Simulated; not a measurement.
Crystal: ZrB.

```
CELL_PARAMETERS angstrom
0.00000 2.32500 2.32500
2.32500 0.00000 2.32500
2.32500 2.32500 0.00000
ATOMIC_POSITIONS crystal
Zr 0.00000 0.00000 0.00000
B 0.50000 0.50000 0.50000
```

| Item | Value |
| --- | --- |
| Program | unnamed code |
| Task | single point |
| Functional | PBE |
| Potentials or basis | built-in PAW |
| Cutoff | 420 eV (not typed: the program's choice for these potentials) |
| k mesh | 10 × 10 × 10 |
| Occupations | fermi-dirac, width 0.05 eV |
| Spin | no spin polarisation |

On this cell: pressure 34.6 GPa; largest force zero by symmetry; band gap on the k mesh none (metal or under the smearing width).

The same run follows on a disturbed copy (atoms moved at random, drawn with an rms of 0.05 Å):

```
Zr B
1.0
     0.00000    2.32500    2.32500
     2.32500    0.00000    2.32500
     2.32500    2.32500    0.00000
Zr B
1 1
Direct
  0.99841 0.00989 0.00417
  0.50243 0.49132 0.51522
```

What does the disturbed cell give?

The energy (extrapolated to zero smearing) moves by +6.3 meV/atom; pressure 34.8 GPa; largest force 0.503 eV/Å; band gap on the k mesh none (metal or under the smearing width).

Forces in eV/Å, atoms in the order of the input:
```
Zr  -0.169  0.340 -0.328
B    0.169 -0.340  0.329
```

Stress tensor (GPa, compression positive):
```
34.60  0.07 -0.07
 0.07 34.85  0.14
-0.07  0.14 34.83
```

Caveats: the pressure on the cell as given is tens of GPa (some runs).

Of two timed runs behind this (PBE single point; inputs of 2 atoms), the shorter needed 1.3 s of wall time and the longer 17 s, on one thread of Intel Xeon at 2.3 GHz. Launch command: `dft run input.yaml --threads 1 --pin off --max-ram 3584MiB --backend cpu --events-out ev --progress --plain --runs-dir out`. The hosts were shared, and the program was a development build.
